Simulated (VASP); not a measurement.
Here is a VASP 6.6.1 calculation.

Contents of INCAR:

```
PREC = Accurate
ENCUT = 900
EDIFF = 1E-8
ISMEAR = 0
SIGMA = 0.05
LREAL = False
LASPH = True
NELM = 100
ALGO = Normal
ISIF = 2
LWAVE = False
LCHARG = False
GGA = PS
ADDGRID = False
```

Contents of KPOINTS:

```
Automatic mesh
0
Gamma
  6 6 6
```

Contents of POSCAR:

```
ZnSnO3
1.0
    2.6895127875      1.5527909318      4.7649044127
   -2.6895127875      1.5527909318      4.7649044127
    0.0000000000     -3.1055818637      4.7649044127
Sn Zn O
2 2 6
Direct
    0.8584660000      0.8544760000      0.8299370000
    0.1571770000      0.1644430000      0.1338490000
    0.6386490000      0.6198380000      0.6605580000
    0.3695640000      0.3563480000      0.3602950000
    0.2363270000      0.9428610000      0.5699230000
    0.5614830000      0.2142600000      0.9739250000
    0.9619210000      0.5439390000      0.2313010000
    0.4373300000      0.7602050000      0.0682650000
    0.7648400000      0.0310280000      0.4459410000
    0.0510700000      0.4582230000      0.7517060000
```

Potentials or basis: VASP PAW PBE potentials, release 64 (Sn_d, Zn, O).

Command:

```console
$ cat potpaw_PBE.64/Sn_d/POTCAR potpaw_PBE.64/Zn/POTCAR potpaw_PBE.64/O/POTCAR > POTCAR
$ mpirun -np 1 vasp_std > vasp.out
```

(1) Predict the largest force.

(2) Estimate the band gap on the k mesh.

Answers

(1) 1.727 eV/Å.

(2) 1.21 eV, indirect (least direct gap 1.30 eV).

Caveat: the PAW data sets were made with another functional, which shifts forces and pressure a little; spin-orbit coupling is left out, which moves the levels of the heavy elements.

The PBEsol single point behind this (10 atoms in its input) took 20 min on one MPI rank of Intel Xeon 6975P-C (Granite Rapids). The host was shared, so the time is rough.
